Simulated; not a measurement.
YSi₂Pd₂ (I4/mmm)

These are results of an electronic-structure code, DFT PBEsol, scalar-relativistic, plane waves, PAW, not measurements.

Plane waves to 420 eV, a k mesh through Γ of 12×12×12 on the computed 5-atom cell and Gaussian smearing (0.10 eV); no spin polarisation.

The structure is relaxed at this level of theory with its symmetry kept. Whether it is the stable form of this composition wasn't checked.

Space group I4/mmm (No. 139). a = 4.098 Å, b = 4.098 Å, c = 9.901 Å, α = 90.00°, β = 90.00°, γ = 90.00°
| atom | site | symmetry | x | y | z |
| --- | --- | --- | --- | --- | --- |
| Y | 2a | 4/mmm | 0.0000 | 0.0000 | 0.0000 |
| Si | 4e | 4mm | 0.0000 | 0.0000 | 0.3830 |
| Pd | 4d | -4m2 | 0.0000 | 0.5000 | 0.2500 |

| Item | Value |
| --- | --- |
| Space group | I4/mmm (No. 139) |
| Volume per atom | 16.63 Å³ |
| Formation energy from the elements' standard states (uncorrected) | -1.021 eV/atom |
| Kohn–Sham band gap | none (metal) |
| Density of states at the Fermi level | 2.33 states/eV per cell |
| Löwdin character within 0.5 eV of the Fermi level | Pd 4d 31 %, Si 3p 30 %, Y 4d 28 %, unprojected 5 % |
| Bulk modulus | 142 GPa |
| Its pressure derivative | 4.0 |
| Bader charges (e) | Y (1 in the cell) 1.65, Si (2 in the cell) 0.04, Pd (2 in the cell) -0.87 |

Cost: 9 of the runs behind this needed 0.85 s to 2.1 min of wall time each (median 91 s), on 1 to 4 threads of Arm Neoverse V2 (where recorded). For example: PBEsol fixed-volume relaxation (4 runs), 90 to 96 s each on one thread; PBEsol single point, 2.1 min on one thread. This isn't a like-for-like benchmark. Some hosts were shared, so the times are rough. The program was a development build.
